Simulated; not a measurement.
# SiO2: gradients and densities at the nuclei, part 2 of 2

Wanted: quadrupolar parameters for every site of SiO2, with a sense of how robust they are. The cell is a computed entry of the Materials Project. Planned: a single point, then r2SCAN.

DFT, PBE, plane-wave PAW, default files, scalar-relativistic, as far as a step names no other. The steps go on from the part before.

### Step 3. Functional r2SCAN

The input, input.yaml:

```yaml
crystal:
  lattice:
    - [0.0, 9.59421703, 7.48064519]
    - [4.62356133, 0.0, 7.48064519]
    - [4.62356133, 9.59421703, 0.0]
  atoms:
    - { symbol: Si, position: [0.86987884, 0.85827206, 0.48750052] }
    - { symbol: Si, position: [0.85827206, 0.86987884, 0.78434858] }
    - { symbol: Si, position: [0.51249948, 0.21565142, 0.13012116] }
    - { symbol: Si, position: [0.21565142, 0.51249948, 0.14172794] }
    - { symbol: Si, position: [0.01030939, 0.30915445, 0.35130448] }
    - { symbol: Si, position: [0.30915445, 0.01030939, 0.32923168] }
    - { symbol: Si, position: [0.64869552, 0.67076832, 0.98969061] }
    - { symbol: Si, position: [0.67076832, 0.64869552, 0.69084555] }
    - { symbol: Si, position: [0.41387207, 0.58636247, 0.75029774] }
    - { symbol: Si, position: [0.58636247, 0.41387207, 0.24946772] }
    - { symbol: Si, position: [0.24970226, 0.75053228, 0.58612793] }
    - { symbol: Si, position: [0.75053228, 0.24970226, 0.41363753] }
    - { symbol: O, position: [0.39625612, 0.39625612, 0.10374388] }
    - { symbol: O, position: [0.89625612, 0.89625612, 0.60374388] }
    - { symbol: O, position: [0.14046492, 0.38188068, 0.18547257] }
    - { symbol: O, position: [0.38188068, 0.14046492, 0.29218183] }
    - { symbol: O, position: [0.81452743, 0.70781817, 0.85953508] }
    - { symbol: O, position: [0.70781817, 0.81452743, 0.61811932] }
    - { symbol: O, position: [0.50418742, 0.6880661, 0.72733551] }
    - { symbol: O, position: [0.6880661, 0.50418742, 0.08041097] }
    - { symbol: O, position: [0.27266449, 0.91958903, 0.49581258] }
    - { symbol: O, position: [0.91958903, 0.27266449, 0.3119339] }
    - { symbol: O, position: [0.80944213, 0.03897892, 0.42088911] }
    - { symbol: O, position: [0.03897892, 0.80944213, 0.73068984] }
    - { symbol: O, position: [0.57911089, 0.26931016, 0.19055787] }
    - { symbol: O, position: [0.26931016, 0.57911089, 0.96102108] }
    - { symbol: O, position: [0.62461854, 0.62461854, 0.87538146] }
    - { symbol: O, position: [0.12461854, 0.12461854, 0.37538146] }
    - { symbol: O, position: [0.85350096, 0.45962412, 0.54037588] }
    - { symbol: O, position: [0.45962412, 0.85350096, 0.14649904] }
    - { symbol: O, position: [0.30635981, 0.70405391, 0.69364019] }
    - { symbol: O, position: [0.70405391, 0.30635981, 0.29594609] }
    - { symbol: O, position: [0.0599589, 0.68777027, 0.31222973] }
    - { symbol: O, position: [0.68777027, 0.0599589, 0.9400411] }
    - { symbol: O, position: [0.57305324, 0.37977258, 0.62022742] }
    - { symbol: O, position: [0.37977258, 0.57305324, 0.42694676] }
kpoints:
  mp_grid: { grid: [3, 3, 3] }
scf:
  occupations: { method: fermi_dirac, width: 0.02 }
hamiltonian:
  xc: r2scan
  pseudopotentials: { kind: paw }
output:
  forces: true
  stress: true
  populations: true
  efg: { quadrupole_moments_barn: { O: -0.02558 }, contact_densities: true }
```

Started as:

```console
$ dft run input.yaml --threads 1 --pin off --max-ram 2560MiB --backend cpu --events-out ev --progress --plain --runs-dir out
```

Standard output:

```text
Warning: RAYON_NUM_THREADS=1 ignored (pool sized by the plan → 1); use --threads N
Engine: dft, x86_64-unknown-linux-gnu
Pseudopotentials: kind: paw
Pseudopotential: Si, paw, valence charge 4, recommended cutoff 500 eV (meta_gga), Si.paw
Pseudopotential: O, paw, valence charge 6, recommended cutoff 500 eV (meta_gga), O.paw
Functional definition: r2SCAN
  parameter k0 = 0.174
  parameter k1 = 0.065
  parameter a1 = 4.9479
  exchange = r2scan_x(k0 = k0, k1 = k1, a1 = a1)
  correlation = r2scan_c
Crystal: 36 atoms, lattice volume = 663.675 Å³
Basis set: ecut = 500 eV, 16845 PW (Γ), exchange–correlation on 360×288×320 points (64 copies of the dense FFT grid, shifted against one another)
Bands: 132, of which v1, the nominal top of the filled ones, is band 96 counted from 1 (95 counted from 0)
Symmetry: 4 space group operations
Space group: Fmm2 (ITA 42), of the structure as read, at distance tolerance 8.7e-5 Å
k-points: 8 of 27 (time reversal used)
Non-local potential: Si, projectors of the file, l = 0: 2, l = 1: 2, l = 2: 2
Non-local potential: O, projectors of the file, l = 0: 2, l = 1: 2, l = 2: 1
PAW form: soft (Blöchl's): semilocal exchange-correlation on the pseudo side does not see the compensation charge
PAW frozen core: Si, regenerated for the run's functional (the file was generated under x = pbe(κ = 0.804, μ = 0.2195149727645171), c = pbe(β = 0.06672455060314922))
PAW frozen core: O, regenerated for the run's functional (the file was generated under x = pbe(κ = 0.804, μ = 0.2195149727645171), c = pbe(β = 0.06672455060314922))
PAW one-centre angular grid: Si, 302 points (default); XC on 160 Gauss nodes
PAW one-centre angular grid: O, 302 points (default); XC on 160 Gauss nodes
Initial density: superposition of atomic densities (neutral atoms: chi_scale 0, normalization atom), corrected by the library's trained network
Initial wavefunctions: pseudopotential atomic-orbital guess
Functional: x = r2scan, c = r2scan; τ floored in thin density (d = 2e-4 eV/Å³)
SCF iter   1: F=—  HF=-21359.371352 eV  |F-HF|=—  |Δ(HF+E_count)|=         —  Δρ=6.03e-3  dr2=2.40e-1  dr2_τ=3.18e0  ethr=1.77e-3  ⟨swp⟩=7.0  Hψ=5337  notcnv=0  defer=135
preconditioner: auto → Resta (q_TF=auto, 2.219 Å⁻¹)  ε∞=2.3  [insulator: Δε(μ)=6.490 eV  Ē_g=17.717 eV  σ=0.020 eV  W_gap=1.00  n_scr=120 (ndim 8)  ℏωp=20.0 eV  f_vac=0.373  D(μ)=0.00/eV (n_scr^D=0)  ε∞_Penn≈2.3  vacuum switching on, ρ_ref=2.3e-2 e/Å³]
SCF iter   2: F=—  HF=-21360.379489 eV  |F-HF|=—  |Δ(HF+E_count)|=    1.01e0  Δρ=3.85e-3  dr2=5.86e-2  dr2_τ=5.84e-3  ethr=1.25e-4  ⟨swp⟩=3.0  Hψ=2072  notcnv=0  defer=244
SCF iter   3: F=—  HF=-21360.381413 eV  |F-HF|=—  |Δ(HF+E_count)|=   1.92e-3  Δρ=7.72e-4  dr2=3.15e-3  dr2_τ=7.79e-4  ethr=3.05e-5  ⟨swp⟩=3.5  Hψ=1478  notcnv=0  defer=244
SCF iter   4: F=—  HF=-21360.381494 eV  |F-HF|=—  |Δ(HF+E_count)|=   8.05e-5  Δρ=2.43e-4  dr2=2.56e-4  dr2_τ=5.01e-5  ethr=1.64e-6  ⟨swp⟩=2.1  Hψ=1622  notcnv=0  defer=244
SCF iter   5: F=—  HF=-21360.381449 eV  |F-HF|=—  |Δ(HF+E_count)|=   4.52e-5  Δρ=7.21e-5  dr2=1.29e-5  dr2_τ=3.07e-6  ethr=1.34e-7  ⟨swp⟩=2.0  Hψ=1478  notcnv=0  defer=244
SCF iter   6: F=—  HF=-21360.381699 eV  |F-HF|=—  |Δ(HF+E_count)|=   2.51e-4  Δρ=2.15e-5  dr2=2.68e-6  dr2_τ=1.88e-7  ethr=6.74e-9  ⟨swp⟩=2.0  Hψ=1791  notcnv=0  defer=244
SCF iter   7: F=—  HF=-21360.381700 eV  |F-HF|=—  |Δ(HF+E_count)|=   4.21e-7  Δρ=4.90e-6  dr2=1.36e-7  dr2_τ=9.56e-9  ethr=1.40e-9  ⟨swp⟩=2.0  Hψ=1522  notcnv=0  defer=244
SCF iter   8: F=-21360.381700 eV  HF=-21360.381700 eV  |F-HF|=1.72e-8  |Δ(HF+E_count)|=   7.22e-8  Δρ=2.44e-6  dr2=3.16e-8  dr2_τ=3.04e-9  ethr=5.21e-11  ⟨swp⟩=16.1  Hψ=6847  notcnv=0
SCF 1 converged in 8 iterations: F = -21360.381700 eV  dr2 = 3.16e-8
SCF converged after 8 iterations
Free energy (F): -21360.381700 eV
Harris-Foulkes:  -21360.381700 eV  (|F-HF|=1.72e-8)
Internal energy: -21360.381700 eV  (E = F + TS)
E sigma→0 (E₀):  -21360.381700 eV
Fermi energy:    2.124759 eV
--- Per-component energies (eV) ---
  E_band       = -1590.824559
  E_kinetic    = 4863.212328
  E_local      = -19574.856963  (includes V_loc(G=0)·N_el)
  E_nonlocal   = 1416.022582
  E_hartree    = 7818.701891
  E_xc         = -2399.927881
  E_vxc        = -3178.325317  (∫ρ·V_xc dr)
  E_paw        = -10103.623319  (= ΣΔE_a)
  E_vpaw       = -955.705534  (= ΣTr[D̂ρ^β])
  E_aug_tail   = 0.025140  (compensation charges beyond the density's cutoff)
  E_vtau       = 201.387244  (kinetic-family band-sum trace: ∫τ·v_τ [+ j·A + Jᵃ·Aᵃ] dr)
  E_ewald      = -3378.251701
  E_core_change = -1.683778  (= ΣΔE_core)
  E_smearing   = -0.000000  (= −TS)
  E_closure    = -0.000000  (closes the sum)
  Σ components = -21360.381700   (vs F -21360.381700, Δ=0.00e0)
--- Forces (eV/Å), atoms counted from 1 ---
  atom   1  Si     0.00671508     0.03066010    -0.04036176
  atom   2  Si    -0.00671508    -0.03066010    -0.04036176
  atom   3  Si     0.00671508    -0.03066010    -0.04036176
  atom   4  Si    -0.00671508     0.03066010    -0.04036176
  atom   5  Si     0.03629876     0.02279457     0.01900157
  atom   6  Si    -0.03629876    -0.02279457     0.01900157
  atom   7  Si     0.03629876    -0.02279457     0.01900157
  atom   8  Si    -0.03629876     0.02279457     0.01900157
  atom   9  Si    -0.04702596     0.03906044     0.02142663
  atom  10  Si     0.04702596    -0.03906044     0.02142663
  atom  11  Si    -0.04702596    -0.03906044     0.02142663
  atom  12  Si     0.04702596     0.03906044     0.02142663
  atom  13  O     -0.00000000     0.00000000     0.01523737
  atom  14  O      0.00000000     0.00000000     0.01523737
  atom  15  O     -0.01977148    -0.01023324     0.00218588
  atom  16  O      0.01977148     0.01023324     0.00218588
  atom  17  O     -0.01977148     0.01023324     0.00218588
  atom  18  O      0.01977148    -0.01023324     0.00218588
  atom  19  O      0.02918169    -0.00516219     0.00543691
  atom  20  O     -0.02918169     0.00516219     0.00543691
  atom  21  O      0.02918169     0.00516219     0.00543691
  atom  22  O     -0.02918169    -0.00516219     0.00543691
  atom  23  O     -0.00769292    -0.01410892    -0.01072904
  atom  24  O      0.00769292     0.01410892    -0.01072904
  atom  25  O     -0.00769292     0.01410892    -0.01072904
  atom  26  O      0.00769292    -0.01410892    -0.01072904
  atom  27  O      0.00000000     0.00000000    -0.01933353
  atom  28  O      0.00000000     0.00000000    -0.01933353
  atom  29  O      0.00000000    -0.00144198    -0.01129779
  atom  30  O      0.00000000     0.00144198    -0.01129779
  atom  31  O      0.01733711     0.00000000     0.01253860
  atom  32  O     -0.01733711     0.00000000     0.01253860
  atom  33  O      0.00000000    -0.00390696     0.01619683
  atom  34  O      0.00000000     0.00390696     0.01619683
  atom  35  O      0.00000000     0.00529345    -0.00726013
  atom  36  O      0.00000000    -0.00529345    -0.00726013
  max |Σ_I F_I| component: 3.39e-6 eV/Å
--- Stress (GPa, compression-positive) ---
        0.088884       0.000000       0.000000
        0.000000       0.063421       0.000000
        0.000000       0.000000       0.041824
  P = ⅓ Tr σ = 0.0647 GPa (0.647 kbar)
--- PAW observables at the nuclei: V_zz in 10²¹ V/m², potentials from the cell's mean, atoms counted from 1 ---
  atom   1  Si V_zz =    +0.743869   η = 0.6946   by run symmetry: allowed
            electrostatic potential = -1350.600200 V   contact ρ = 12779.389128 e/Å³
  atom   2  Si V_zz =    +0.743869   η = 0.6946   by run symmetry: allowed
            electrostatic potential = -1350.600200 V   contact ρ = 12779.389128 e/Å³
  atom   3  Si V_zz =    +0.743869   η = 0.6946   by run symmetry: allowed
            electrostatic potential = -1350.600200 V   contact ρ = 12779.389128 e/Å³
  atom   4  Si V_zz =    +0.743869   η = 0.6946   by run symmetry: allowed
            electrostatic potential = -1350.600200 V   contact ρ = 12779.389128 e/Å³
  atom   5  Si V_zz =    +0.967325   η = 0.7855   by run symmetry: allowed
            electrostatic potential = -1350.851425 V   contact ρ = 12779.703647 e/Å³
  atom   6  Si V_zz =    +0.967325   η = 0.7855   by run symmetry: allowed
            electrostatic potential = -1350.851425 V   contact ρ = 12779.703647 e/Å³
  atom   7  Si V_zz =    +0.967325   η = 0.7855   by run symmetry: allowed
            electrostatic potential = -1350.851425 V   contact ρ = 12779.703647 e/Å³
  atom   8  Si V_zz =    +0.967325   η = 0.7855   by run symmetry: allowed
            electrostatic potential = -1350.851425 V   contact ρ = 12779.703647 e/Å³
  atom   9  Si V_zz =    +0.870491   η = 0.6306   by run symmetry: allowed
            electrostatic potential = -1350.649606 V   contact ρ = 12779.411786 e/Å³
  atom  10  Si V_zz =    +0.870491   η = 0.6306   by run symmetry: allowed
            electrostatic potential = -1350.649606 V   contact ρ = 12779.411786 e/Å³
  atom  11  Si V_zz =    +0.870491   η = 0.6306   by run symmetry: allowed
            electrostatic potential = -1350.649606 V   contact ρ = 12779.411786 e/Å³
  atom  12  Si V_zz =    +0.870491   η = 0.6306   by run symmetry: allowed
            electrostatic potential = -1350.649606 V   contact ρ = 12779.411786 e/Å³
  atom  13  O  V_zz =    +9.334841   η = 0.1356   by run symmetry: allowed   C_q = -5.7738 MHz
            electrostatic potential = -615.858341 V   contact ρ = 2148.413725 e/Å³
  atom  14  O  V_zz =    +9.334841   η = 0.1356   by run symmetry: allowed   C_q = -5.7738 MHz
            electrostatic potential = -615.858341 V   contact ρ = 2148.413725 e/Å³
  atom  15  O  V_zz =    +9.003297   η = 0.1644   by run symmetry: allowed   C_q = -5.5687 MHz
            electrostatic potential = -615.841016 V   contact ρ = 2148.575268 e/Å³
  atom  16  O  V_zz =    +9.003297   η = 0.1644   by run symmetry: allowed   C_q = -5.5687 MHz
            electrostatic potential = -615.841016 V   contact ρ = 2148.575268 e/Å³
  atom  17  O  V_zz =    +9.003297   η = 0.1644   by run symmetry: allowed   C_q = -5.5687 MHz
            electrostatic potential = -615.841016 V   contact ρ = 2148.575268 e/Å³
  atom  18  O  V_zz =    +9.003297   η = 0.1644   by run symmetry: allowed   C_q = -5.5687 MHz
            electrostatic potential = -615.841016 V   contact ρ = 2148.575268 e/Å³
  atom  19  O  V_zz =    +9.038458   η = 0.2022   by run symmetry: allowed   C_q = -5.5905 MHz
            electrostatic potential = -615.864058 V   contact ρ = 2148.508630 e/Å³
  atom  20  O  V_zz =    +9.038458   η = 0.2022   by run symmetry: allowed   C_q = -5.5905 MHz
            electrostatic potential = -615.864058 V   contact ρ = 2148.508630 e/Å³
  atom  21  O  V_zz =    +9.038458   η = 0.2022   by run symmetry: allowed   C_q = -5.5905 MHz
            electrostatic potential = -615.864058 V   contact ρ = 2148.508630 e/Å³
  atom  22  O  V_zz =    +9.038458   η = 0.2022   by run symmetry: allowed   C_q = -5.5905 MHz
            electrostatic potential = -615.864058 V   contact ρ = 2148.508630 e/Å³
  atom  23  O  V_zz =    +9.717737   η = 0.1062   by run symmetry: allowed   C_q = -6.0106 MHz
            electrostatic potential = -615.862962 V   contact ρ = 2147.960561 e/Å³
  atom  24  O  V_zz =    +9.717737   η = 0.1062   by run symmetry: allowed   C_q = -6.0106 MHz
            electrostatic potential = -615.862962 V   contact ρ = 2147.960561 e/Å³
  atom  25  O  V_zz =    +9.717737   η = 0.1062   by run symmetry: allowed   C_q = -6.0106 MHz
            electrostatic potential = -615.862962 V   contact ρ = 2147.960561 e/Å³
  atom  26  O  V_zz =    +9.717737   η = 0.1062   by run symmetry: allowed   C_q = -6.0106 MHz
            electrostatic potential = -615.862962 V   contact ρ = 2147.960561 e/Å³
  atom  27  O  V_zz =    +8.897293   η = 0.2598   by run symmetry: allowed   C_q = -5.5032 MHz
            electrostatic potential = -615.953930 V   contact ρ = 2148.531420 e/Å³
  atom  28  O  V_zz =    +8.897293   η = 0.2598   by run symmetry: allowed   C_q = -5.5032 MHz
            electrostatic potential = -615.953930 V   contact ρ = 2148.531420 e/Å³
  atom  29  O  V_zz =    +9.057988   η = 0.0552   by run symmetry: allowed   C_q = -5.6026 MHz
            electrostatic potential = -615.975116 V   contact ρ = 2148.112242 e/Å³
  atom  30  O  V_zz =    +9.057988   η = 0.0552   by run symmetry: allowed   C_q = -5.6026 MHz
            electrostatic potential = -615.975116 V   contact ρ = 2148.112242 e/Å³
  atom  31  O  V_zz =    +9.804763   η = 0.0644   by run symmetry: allowed   C_q = -6.0645 MHz
            electrostatic potential = -615.848373 V   contact ρ = 2147.779849 e/Å³
  atom  32  O  V_zz =    +9.804763   η = 0.0644   by run symmetry: allowed   C_q = -6.0645 MHz
            electrostatic potential = -615.848373 V   contact ρ = 2147.779849 e/Å³
  atom  33  O  V_zz =   +10.154232   η = 0.0273   by run symmetry: allowed   C_q = -6.2806 MHz
            electrostatic potential = -615.748632 V   contact ρ = 2147.745624 e/Å³
  atom  34  O  V_zz =   +10.154232   η = 0.0273   by run symmetry: allowed   C_q = -6.2806 MHz
            electrostatic potential = -615.748632 V   contact ρ = 2147.745624 e/Å³
  atom  35  O  V_zz =    +9.331217   η = 0.1643   by run symmetry: allowed   C_q = -5.7716 MHz
            electrostatic potential = -615.796117 V   contact ρ = 2148.434264 e/Å³
  atom  36  O  V_zz =    +9.331217   η = 0.1643   by run symmetry: allowed   C_q = -5.7716 MHz
            electrostatic potential = -615.796117 V   contact ρ = 2148.434264 e/Å³
--- Band table (eV; the first three rows and the last of 8) ---
[... 4 lines left out ...]
--- Löwdin populations: 36 sites ---
  site symbol       q [e]
     0     Si      2.1162
     1     Si      2.1162
     2     Si      2.1162
     3     Si      2.1162
     4     Si      2.1228
     5     Si      2.1228
     6     Si      2.1228
     7     Si      2.1228
     8     Si      2.1120
     9     Si      2.1120
    10     Si      2.1120
    11     Si      2.1120
    12      O      6.8337
    13      O      6.8337
    14      O      6.8303
    15      O      6.8303
    16      O      6.8303
    17      O      6.8303
    18      O      6.8252
    19      O      6.8252
    20      O      6.8252
    21      O      6.8252
    22      O      6.8279
    23      O      6.8279
    24      O      6.8279
    25      O      6.8279
    26      O      6.8304
    27      O      6.8304
    28      O      6.8456
    29      O      6.8456
    30      O      6.8285
    31      O      6.8285
    32      O      6.8340
    33      O      6.8340
    34      O      6.8387
    35      O      6.8387
  spilling = 0.013752 (of n_electrons = 192.000000)
```

Run time: 3.5 min. Hardware: 1 thread of Intel Xeon Platinum 8488C (Sapphire Rapids), shared host; peak memory 2.4 GiB.

At the end: gap on the mesh 6.41 eV, largest force 0.065 eV/Å, pressure 0.1 GPa.

Against step 2 (V_zz in 10²¹ V/m²):

```tsv
site	atoms	V_zz, PBE	V_zz, r2SCAN	η, PBE	η, r2SCAN
Si1	1, 2, 3, …	0.76	0.74	0.67	0.69
Si5	5, 6, 7, …	1.00	0.97	0.76	0.79
Si9	9, 10, 11, …	0.89	0.87	0.64	0.63
O13	13, 14	9.47	9.33	0.13	0.14
O15	15, 16, 17, …	9.13	9.00	0.17	0.16
O19	19, 20, 21, …	9.15	9.04	0.20	0.20
O23	23, 24, 25, …	9.81	9.72	0.10	0.11
O27	27, 28	9.01	8.90	0.25	0.26
O29	29, 30	9.21	9.06	0.06	0.06
O31	31, 32	9.92	9.80	0.06	0.06
O33	33, 34	10.27	10.15	0.03	0.03
O35	35, 36	9.47	9.33	0.16	0.16
```

The sizes of the gradients above 0.15 moved by 1.4 % in the median, 2.9 % at the site that moves most (small gradients counted from 0.15; Si5, 1.00 to 0.97). The cutoff follows the datasets, from 420 to 500 eV.

### Step 4. Simulated spectra, from step 2

¹⁷O (I = 5/2, Q = -25.58 mb) in zero field: pure quadrupole lines, for atoms at rest. Strengths are squared matrix elements for a powder, against the strongest line of the same site.

```tsv
site	count	line (MHz)	strength
O13	2	0.895	1.00
O13	2	1.75	0.64
O15	4	0.873	1.00
O15	4	1.68	0.64
O19	4	0.887	1.00
O19	4	1.68	0.65
O23	4	0.921	1.00
O23	4	1.82	0.63
O27	2	0.889	1.00
O27	2	1.65	0.66
O29	2	0.857	1.00
O29	2	1.71	0.63
O31	2	0.924	1.00
O31	2	1.84	0.63
O33	2	0.954	1.00
O33	2	1.91	0.63
O35	2	0.903	1.00
O35	2	1.75	0.64
```

### Step 5. Summary of results

The summary covers parts 1 to 2.

| quantity | value |
| --- | --- |
| state (step 2) | gap on the mesh 5.69 eV, largest force 0.385 eV/Å, pressure 3.5 GPa |
| V_zz by site, step 2 (10²¹ V/m²) | O33 10.27, Si5 1.00 (the largest of each element) |
| largest C_Q in size, step 2 | 6.35 MHz, ¹⁷O at O33 |
| step 3 (functional r2SCAN) against step 2 | 1.4 % in the median, 2.9 % at the site that moves most (small gradients counted from 0.15; Si5, 1.00 to 0.97) |

The largest gradient sits at O33 (2 Si at 1.61 Å, angle 165°). The atoms are not relaxed at this level (largest force 0.39 eV/Å). Going from PBE to r2SCAN moves the gradients by up to 2.9 %. The highest ¹⁷O quadrupole line lies at 1.91 MHz, for nuclei at rest; thermal motion mostly lowers such lines a little.

These are semilocal Kohn-Sham gaps, which aren't the measured quantity. Such gaps usually fall short of the measured ones.
